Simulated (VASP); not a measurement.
Crystal: Cs2CdCl4.

```
CELL_PARAMETERS angstrom
-2.63000 2.63000 8.44000
2.63000 -2.63000 8.44000
2.63000 2.63000 -8.44000
ATOMIC_POSITIONS crystal
Cs 0.64300 0.64300 0.00000
Cs 0.35700 0.35700 0.00000
Cd 0.00000 0.00000 0.00000
Cl 0.00000 0.50000 0.50000
Cl 0.50000 0.00000 0.50000
Cl 0.85100 0.85100 0.00000
Cl 0.14900 0.14900 0.00000
```

```yaml
Program: VASP 6.6.1
Task: single point
Functional: PBE
Potentials_or_basis: VASP PAW PBE potentials, release 64 (Cs_sv, Cd, Cl)
Cutoff: 520 eV
k_mesh: 7 × 7 × 7
Occupations: fermi-dirac, width 0.05 eV
Spin: no spin polarisation
```

On this cell: pressure 1.9 GPa; largest force 0.647 eV/Å; band gap on the k mesh 3.48 eV, indirect (least direct gap 3.97 eV).

The same run follows on a disturbed copy (atoms moved at random, drawn with an rms of 0.05 Å):

```
CELL_PARAMETERS angstrom
-2.63000 2.63000 8.44000
2.63000 -2.63000 8.44000
2.63000 2.63000 -8.44000
ATOMIC_POSITIONS crystal
Cs 0.64518 0.63747 0.99482
Cs 0.35431 0.36392 0.00325
Cd 0.99916 0.99113 0.99236
Cl 0.00997 0.49878 0.50570
Cl 0.49910 0.01104 0.50879
Cl 0.85219 0.84447 0.98948
Cl 0.15169 0.15235 0.00841
```

**Question.** What does the disturbed cell give?

**Answer.** The energy moves by +8.8 meV/atom; pressure 2.2 GPa; largest force 1.033 eV/Å; band gap on the k mesh 3.55 eV, indirect (least direct gap 4.06 eV).

Forces in eV/Å, atoms in the order of the input:
```
Cs   0.050  0.015 -0.045
Cs  -0.032  0.028  0.041
Cd   0.073 -0.057  0.327
Cl  -0.034 -0.064 -0.017
Cl  -0.061  0.117 -0.009
Cl   0.043 -0.011 -1.032
Cl  -0.038 -0.028  0.734
```

Stress tensor (GPa, compression positive):
```
 1.84  0.00 -0.02
 0.00  1.81 -0.03
-0.02 -0.03  3.04
```

Caveats: spin-orbit coupling is left out, which moves the levels of the heavy elements; an odd mesh through Γ misses points on the zone boundary, where band edges often lie.

Timing: of two timed runs behind this (PBE single point; inputs of 7 atoms), the shorter took 23 min of wall time and the longer 90 min, on one MPI rank of Intel Xeon Platinum 8259CL (Skylake/Cascade Lake). Launch command: `mpirun -np 1 vasp_std > vasp.out`. The hosts were shared with other jobs.
